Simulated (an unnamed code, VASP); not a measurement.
**Two plane-wave programs on GaAs**

File INCAR:

```
PREC = Accurate
ENCUT = 600
EDIFF = 1E-6
ISMEAR = -1
SIGMA = 0.05
LREAL = False
LASPH = True
NELM = 80
ALGO = Normal
ISIF = 3
LWAVE = False
LCHARG = False
GGA = PE
IBRION = 2
NSW = 40
EDIFFG = -0.02
```

The input KPOINTS:

```
regular mesh
0
Gamma
  8 8 4
```

Contents of POSCAR:

```
GaAs
1.0
    3.9935904432      0.0000000000      0.0000000000
   -1.9967952216      3.4585507761      0.0000000000
    0.0000000000      0.0000000000      6.5861091900
As Ga
2 2
Direct
    0.6666666667      0.3333333333      0.8740159000
    0.3333333333      0.6666666667      0.3740159000
    0.6666666667      0.3333333333      0.4999841000
    0.3333333333      0.6666666667      0.9999841000
```

Contents of input.yaml:

```yaml
crystal:
  lattice:
    - [3.9935904432, 0.0, 0.0]
    - [-1.9967952216, 3.4585507761, 0.0]
    - [0.0, 0.0, 6.58610919]
  atoms:
    - { symbol: As, position: [0.6666666667, 0.3333333333, 0.8740159] }
    - { symbol: As, position: [0.3333333333, 0.6666666667, 0.3740159] }
    - { symbol: Ga, position: [0.6666666667, 0.3333333333, 0.4999841] }
    - { symbol: Ga, position: [0.3333333333, 0.6666666667, 0.9999841] }
hamiltonian:
  xc: pbe
  pseudopotentials: { kind: paw }
kpoints:
  mp_grid: { grid: [8, 8, 4] }
scf:
  occupations: { method: fermi_dirac, width: 0.05 }
output:
  forces: true
  stress: true
  write_density: true
  write_potential: true
  elf: true
  volumetric_format: npy
relax:
  f_tol: 0.01
  max_steps: 40
  cell: { stress_tol: 0.05 }
```

Measurements of this composition are mostly on another form, of space group No. 216.

Alike in both runs: task relaxation of cell and atoms; functional PBE; k mesh 8 × 8 × 4; occupations fermi-dirac, width 0.05 eV; no spin polarisation.

```csv
,VASP,unnamed code
version,VASP 6.6.1,unnamed code
potentials or method,"VASP PAW PBE potentials, release 54 (As, Ga_d)",unnamed-code PAW
plane-wave cutoff (eV),600,420
valence electrons in the cell,36,56
```

```tsv
	VASP	unnamed code	unnamed code less VASP
gap on the k mesh at the Fermi level, each at its own relaxed structure (eV)	0.15	0.18	+0.024
relaxed volume (Å³/atom)	23.76	23.69	-0.077
relaxed cell length with the largest relative difference (Å)	6.681	6.672	-0.0082
energy change over the relaxation (meV/atom)	-9	-8	+1.0
```

The two sets of potentials don't hold the same shells in valence.

Caveats: the plane-wave basis is chosen anew once the cell has moved, so the energies of steps on either side of that aren't comparable (unnamed code). PBE gaps usually lie below the measured ones, often by a third to a half.

Time and hardware:

- unnamed code: 35 s of wall time on 2 threads of an Intel Xeon at 2.5 GHz (Skylake/Cascade Lake), started by `dft run input.yaml --threads 2 --pin off --max-ram 5632MiB --backend cpu --events-out ev --progress --plain --runs-dir out`.

Each run was timed once on a host shared with other jobs, which can slow it. The unnamed code's time covers its whole relaxation, of 4 steps. The unnamed code was a development build.
